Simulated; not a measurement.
## TiAu: moving Au off its site

TiAu, Pm-3m, a = 3.254 Å (as given, not relaxed at this level: -4.9 GPa). The structure is a COD entry; whether it is the stable form wasn't checked. The program: PBEsol, PAW, 420 eV, Γ-centred 14×14×14 mesh on 2 atoms, Gaussian smearing 0.15 eV; no spin polarisation.

```
CELL_PARAMETERS angstrom
3.25400 0.00000 0.00000
0.00000 3.25400 0.00000
0.00000 0.00000 3.25400
ATOMIC_POSITIONS crystal
Ti 0.50000 0.50000 0.50000
Au 0.00000 0.00000 0.00000
```

Atom 2 (Au) moves by x along the unit vector (0.707, 0.707, 0.000), with its periodic images; all else is held. y is the free energy of the cell over the start, F the force along the path summed over the moved atoms. Symmetry makes y even in x.

| x (Å) | y (meV) | F (eV/Å) |
| --- | --- | --- |
| -0.5000 | ? | ? |
| -0.2500 | 83.2 | 0.73 |
| 0.0000 | 0.0 | 0.00 |
| 0.0625 | 4.7 | -0.15 |
| 0.1250 | 19.3 | -0.32 |
| 0.1875 | 44.9 | -0.51 |
| 0.3125 | 136.3 | -0.98 |
| 0.3750 | 207.0 | -1.29 |
| 0.4375 | 299.5 | -1.69 |

Q: Fit y = c2 x² + c4 x⁴ to the energies of the other rows, give the force constant, and predict energy and force of the missing row.

A: Least squares on the rows shown. y = 1216.8 x² + 1817.7 x⁴. The force constant is 2 c2 = 2.43 eV/Å², for the cell as given, at -4.9 GPa (for all images moving together, not for a lone atom). With two atoms in a cubic cell this is the optical mode at Γ (in a metal it hangs on mesh and smearing): ω = 521.5 √(2 c2/μ) = 131 cm⁻¹ for μ = 38.51 u. The force −dy/dx at the missing row is 2.13 eV/Å (computed 2.21). At x = -0.5000 the fit asked for gives 417.8 meV. The run gave 420.4 meV, so the fit is 2.6 meV too low, a small miss on the scale of the series.

Spin polarisation was left out, and a magnetic state may lie lower. Spin–orbit coupling is left out, which can shift energies with elements as heavy as these.

Run times: 9 of the runs behind this (PBEsol single point; inputs of 2 atoms) needed 5.3 to 28 s of wall time each (median 27 s), on one thread of Arm Neoverse V1. Launch command: `dft run input.yaml --threads 1 --pin off --max-ram 2560MiB --backend cpu --events-out ev --progress --plain --runs-dir out`. The hosts were shared with other jobs. The program was a development build.
